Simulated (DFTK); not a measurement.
Runs of DFTK 0.8.2 on AlIr. It takes space group Pm-3m (No. 221, cubic). The conventional cell has a = 2.995 Å, b = 2.995 Å, c = 2.995 Å, α = 90.00°, β = 90.00°, γ = 90.00°. Ir (site symmetry m-3m) is surrounded by 8 Al at 2.59 Å. Al (site symmetry m-3m) is surrounded by 8 Ir at 2.59 Å. The cell comes from a database or a generator and needn't be the stable form of this composition.

```tsv
potentials or basis	cutoff (eV)	valence electrons	gap on the mesh (eV)	pressure (GPa)
SG15 1.2 (PBE)	1225	Al 11, Ir 17	none	4.8
in-house norm-conserving set (PBE, scalar relativistic)	925	Al 3, Ir 17	none	5.0
dojo.nc.sr.pbe.v0_5.standard.upf (PBE)	925	Al 3, Ir 17	none	4.5
dojo.nc.sr.pbe.v0_4_1.standard.upf (PBE)	925	Al 3, Ir 17	none	4.5
dojo.nc.sr.pbe.v0_5.stringent.upf (PBE)	925	Al 3, Ir 17	none	4.5
cp2k.nc.sr.pbe.v0_1.largecore.gth (PBE, GTH, large core)	1034	Al 3, Ir 9	none	(a)
SPMS 1.0 (PBE)	1225	Al 3, Ir 17	none	4.3
```

Alike in all rows: task single point; level PBE; no spin polarisation; cell as given; k mesh 9 × 9 × 9; smearing fermi-dirac 0.05 eV.

Question: Fill in the values left out.

Answer: (a) 7.4.

Caveats: GTH potentials come without recommended cutoffs, and this one wasn't checked for convergence (some runs); this set keeps more shells in the core, which shifts pressures and gaps (some runs).

A k mesh can miss the band edges, and the runs leave out spin-orbit coupling on Ir.

A gap of «none» marks a metal or a gap under the smearing width.

Time and hardware: 7 timed runs behind this (PBE single point; inputs of 2 atoms) took 38 to 86 s of wall time each (median 51 s), on one thread of Intel Xeon 6975P-C (Granite Rapids). Launch command: `julia --threads=1 run.jl`. The hosts were shared with other jobs.
